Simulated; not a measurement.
## Ga: the effect of functional

Crystal: Ga.

```
CELL_PARAMETERS angstrom
1.46908 -4.11849 0.00000
1.46908 4.11849 0.00000
0.00000 0.00000 3.21172
ATOMIC_POSITIONS crystal
Ga 0.13300 0.86700 0.75000
Ga 0.86700 0.13300 0.25000
```

This isn't the form of Ga at room conditions, which is orthorhombic.

The cell isn't the ideal one: volume scaled by 1.04.

Alike in all runs:

| Quantity | Value |
| --- | --- |
| Program | unnamed code |
| Task | single point |
| Potentials or basis | all-electron LAPW, scalar-relativistic |
| Basis error allowed | 0.001 eV/atom |
| k mesh | 10 × 10 × 8 |
| Occupations | fermi-dirac, width 0.05 eV |
| Spin | no spin polarisation |

| functional | cutoff | pressure (GPa) | largest force (eV/Å) |
| --- | --- | --- | --- |
| LDA | 250 eV (chosen from the basis error) | -5.6 | 0.18 |
| PBEsol | 249 eV (chosen from the basis error) | ? | ? |
| r2SCAN | 249 eV (chosen from the basis error) | -3.6 | 0.23 |

Task: What does the run with functional PBEsol give?

Result: Pressure -3.9 GPa; largest force 0.19 eV/Å.

Wall-clock times with 2 atoms in the input: LDA single point, 23 s; PBEsol single point, 33 s; r2SCAN single point, 39 s. They ran on one thread of AMD EPYC 7R43 (Zen 3). The times give a sense of scale, and aren't a controlled comparison. The hosts were shared with other jobs. The program was a development build.
